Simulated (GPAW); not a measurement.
Write an ASE script for GPAW 26.7.0 that does the following.

- Task: single point
- Functional: PBEsol
- Potentials or basis: PAW data sets generated in the run's folder for this functional
- Cutoff: 800 eV
- Basis: pw
- k mesh: 7 × 7 × 7
- Occupations: fermi-dirac, width 0.05 eV
- Spin: no spin polarisation
- Maxiter: 150

Crystal: WO3.

```xyz
4
Lattice="3.8062 0.0000 0.0000 0.0000 3.8062 0.0000 0.0000 0.0000 3.8062" Properties=species:S:1:pos:R:3 pbc="T T T"
W     0.0000    0.0000    0.0000
O     1.9031    0.0000    0.0000
O     0.0000    1.9031    0.0000
O     0.0000    0.0000    1.9031
```

The cell comes from a database or a generator and needn't be the stable form of this composition.

One way to write it, as run:

run.py

```python
from ase import Atoms
from ase.dft.bandgap import bandgap
from ase.io import write
from ase.units import Bohr, GPa
from gpaw import GPAW, PW, setup_paths
from gpaw.elf import elf_from_dft_calculation

setup_paths.insert(0, '.')

atoms = Atoms(['W', 'O', 'O', 'O'],
              cell=[[3.80620475, 0.0, 0.0],
                    [0.0, 3.80620475, 0.0],
                    [0.0, 0.0, 3.80620475]],
              scaled_positions=[[0.0, 0.0, 0.0],
                                [0.5, 0.0, 0.0],
                                [0.0, 0.5, 0.0],
                                [0.0, 0.0, 0.5]],
              pbc=True)

calc = GPAW(mode=PW(800),
            xc='PBEsol',
            kpts={'size': (7, 7, 7), 'gamma': True},
            occupations={'name': 'fermi-dirac', 'width': 0.05},
            nbands=30,
            convergence={'density': 1e-05, 'energy': 1e-05},
            maxiter=150,
            txt='gpaw.txt')
atoms.calc = calc
energy = atoms.get_potential_energy()
forces = atoms.get_forces()
stress = atoms.get_stress()
calc.write('gs.gpw')
write('result.traj', atoms)
print(f'Energy: {energy:.6f} eV')
print('Forces (eV/A):')
print(forces.round(4))
print('Stress (GPa):', (stress / GPa).round(3))
print('Fermi level:', round(calc.get_fermi_level(), 4), 'eV')
print(f'Gap: {bandgap(calc)[0]:.4f} eV, direct: {bandgap(calc, direct=True)[0]:.4f} eV')

# fields on the real-space grid
write('density.cube', atoms, data=calc.get_pseudo_density() * Bohr**3)
write('potential.cube', atoms, data=calc.get_electrostatic_potential())
write('elf.cube', atoms, data=elf_from_dft_calculation(calc).data)
```

Potentials or basis: PAW data sets generated in the run's folder for this functional, pw.

Run with:

```bash
$ gpaw-setup -f PBEsol O W
$ OMP_NUM_THREADS=1 python run.py
```

Results of the run:

```json
{
  "Pressure": "-1.8 GPa",
  "Band gap on the k mesh": "0.60 eV, indirect (least direct gap 1.58 eV)"
}
```

Caveat: spin-orbit coupling is left out, which moves the levels of the heavy elements; an odd mesh through Γ misses points on the zone boundary, where band edges often lie.

Run time: 17 s on 1 thread of Intel(R) Xeon(R) 6975P-C (Granite Rapids) (shared host), peak memory 0.19 GiB.
